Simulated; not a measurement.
## TiSi: the effect of functional

TiSi:

```xyz
2
Lattice="3.7214 0.0000 0.0000 0.0000 1.7698 2.0958 0.0000 -1.7698 2.0958" Properties=species:S:1:pos:R:3 pbc="T T T"
Ti    0.0000    0.0000    0.1879
Si    1.8607    0.0000    2.3333
```

The cell comes from a database or a generator and needn't be the stable form of this composition.

The cell isn't the ideal one: volume scaled by 0.94.

Alike in all runs:

* Program: an electronic-structure code
* Task: single point
* Potentials or basis: all-electron LAPW, scalar-relativistic
* Cutoff: 248 eV (chosen from the basis error)
* Basis error allowed: 0.001 eV/atom
* k mesh: 7 × 10 × 10
* Occupations: fermi-dirac, width 0.05 eV
* Spin: no spin polarisation

One run gave: pressure 7.5 GPa; largest force 0.07 eV/Å. Which functional did it use?
A. PBEsol
B. LDA
C. r2SCAN

C.

| functional | pressure (GPa) | largest force (eV/Å) |
| --- | --- | --- |
| LDA | 0.6 | 0.05 |
| PBEsol | 4.6 | 0.06 |
| r2SCAN | 7.5 | 0.07 |

Wall times with 2 atoms in the input: LDA single point, 38 s; PBEsol single point, 39 s; r2SCAN single point, 46 s. They ran on one thread of Arm Neoverse N1. This isn't a like-for-like benchmark. The hosts were shared, and the program was a development build.
